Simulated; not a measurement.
BN:

```
N B
1.0
     2.55394    0.00000    0.00000
    -1.27697    2.21178    0.00000
     0.00000    0.00000    4.22685
N B
2 2
Direct
  0.33333 0.66667 0.12528
  0.66667 0.33333 0.62528
  0.33333 0.66667 0.49972
  0.66667 0.33333 0.99972
```

Measurements of this composition are mostly on another form, of space group No. 194.

Base run:

```yaml
Program: an electronic-structure code
Functional: PBEsol
Potentials_or_basis: all-electron LAPW, scalar-relativistic
Cutoff: 409 eV
Density_cutoff: 1635 eV
Basis_error_allowed: 0.002 eV/atom
k_mesh: 12 × 12 × 6
Occupations: fermi-dirac, width 0.05 eV
Spin: no spin polarisation
```

Its results: band gap on the k mesh 4.98 eV, indirect (least direct gap 8.15 eV); pressure -5.9 GPa; largest force 0.013 eV/Å.

Problem. The run is repeated on the same cell with these changes: functional from PBEsol to r2SCAN. What comes out?

Solution. Band gap on the k mesh 5.74 eV, indirect (least direct gap 8.93 eV); pressure -4.7 GPa; largest force 0.025 eV/Å.

r2SCAN gives the wider gap, since meta-GGAs in the generalised Kohn-Sham scheme recover part of the derivative discontinuity.

Not every run made on this cell is shown here.

Wall time of the runs with 4 atoms in the input: PBEsol band structure, 14 s; r2SCAN band structure, 15 s. They ran on 2 threads of Arm Neoverse V1. Each time covers all that its run computed. The hosts were shared, and the program was a development build.
